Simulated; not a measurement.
The system is Co3Sn2S2.

```
CELL_PARAMETERS angstrom
2.67869 1.54655 4.37580
-2.67869 1.54655 4.37580
0.00000 -3.09309 4.37580
ATOMIC_POSITIONS crystal
Sn 0.00000 0.00000 0.00000
Sn 0.50000 0.50000 0.50000
Co 0.00000 0.50000 0.00000
Co 0.50000 0.00000 0.00000
Co 0.00000 0.00000 0.50000
S 0.71700 0.71700 0.71700
S 0.28300 0.28300 0.28300
```

Alike in all runs: program unnamed; functional PBEsol; potentials or basis built-in PAW; cutoff 420 eV (not typed: the program's choice for these potentials); k mesh 5 × 5 × 5; occupations fermi-dirac, width 0.05 eV.

Problem. Only the start or the spin constraint differs. Which run ends lowest in energy?
A. collinear spin, ferromagnetic start of up to 1 μB; fixed moment 3
B. collinear spin, ferromagnetic start of up to 0.5 μB; fixed moment 1.5
C. collinear spin, ferromagnetic start of up to 1.5 μB; fixed moment 4.5
D. collinear spin, program default start; fixed moment 0
E. collinear spin, ferromagnetic start of up to 2.5 μB; fixed moment 7.5
F. collinear spin, ferromagnetic start of up to 2 μB; fixed moment 6

Solution. D.

```csv
start,free energy over the lowest (meV/atom),net moment (μB),site or absolute moments (μB),gap
"collinear spin, ferromagnetic start of up to 1 μB; fixed moment 3",57.3,3.00,Sn +0.01; Co +0.95; S +0.04,-
"collinear spin, ferromagnetic start of up to 2 μB; fixed moment 6",304.5,6.00,"Sn +0.10, +0.12; Co +1.60; S +0.15",-
"collinear spin, program default start; fixed moment 0",0.0,0.00,-,-
"collinear spin, ferromagnetic start of up to 4 μB; fixed moment 12",1599.4,12.00,"Sn +0.50, +0.41; Co +2.44; S +0.55",-
"collinear spin, ferromagnetic start of up to 3 μB; fixed moment 9",801.0,9.00,"Sn +0.26, +0.25; Co +2.09; S +0.34",-
"collinear spin, ferromagnetic start of up to 0.5 μB; fixed moment 1.5",9.3,1.50,"Sn -0.01, -0.00; Co +0.50; S +0.02",-
"collinear spin, ferromagnetic start of up to 1.5 μB; fixed moment 4.5",147.5,4.50,"Sn +0.06, +0.05; Co +1.31; S +0.09",-
"collinear spin, ferromagnetic start of up to 2.5 μB; fixed moment 7.5",523.2,7.50,"Sn +0.17, +0.18; Co +1.86; S +0.24",-
```

All polarised runs hold their moment fixed, so the table maps the energy against it. A still lower state may exist.

Caveats: the total moment is fixed, so each spin has its own Fermi level; forces of over 1 eV/Å show positions far from the minimum, so gaps and moduli don't describe the material at rest (some runs).

Cost: 8 timed runs behind this (PBEsol single point; inputs of 7 atoms) took 3.2 to 7.6 s of wall time each (median 6 s), on 4 threads of Arm Neoverse V1. Launch command: `dft run input.yaml --threads 4 --pin off --max-ram 11264MiB --backend cpu --events-out ev --progress --plain --runs-dir out`. The hosts were shared with other jobs. The program was a development build.
